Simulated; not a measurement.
Sr₃AsN (space group Pm-3m) relaxed with several functionals (plane waves to 420 eV, scalar-relativistic PAW, no spin-orbit coupling, symmetry kept). The database cell has 26.46 Å³/atom; its temperature or method isn't stated, so the comparison with it is no error of the functional. No moments.

```csv
functional,conventional cell,V (Å³/atom),against the database cell (%),gap on mesh (eV),largest moment (μB)
PBE,"a = 5.113 Å, b = 5.113 Å, c = 5.113 Å, α = 90.00°, β = 90.00°, γ = 90.00°",26.74,1.0,0.45,0.00
LDA,"a = 4.983 Å, b = 4.983 Å, c = 4.983 Å, α = 90.00°, β = 90.00°, γ = 90.00°",24.75,-6.5,0.28,0.00
PBE+D3(BJ),"a = 5.052 Å, b = 5.052 Å, c = 5.052 Å, α = 90.00°, β = 90.00°, γ = 90.00°",25.79,-2.5,0.43,0.00
```

Timing: 3 of the runs behind this (inputs of 5 atoms) needed 28 to 49 s of wall time each, on one thread of Arm Neoverse V2. The hosts were shared, so the times are rough. The program was a development build.
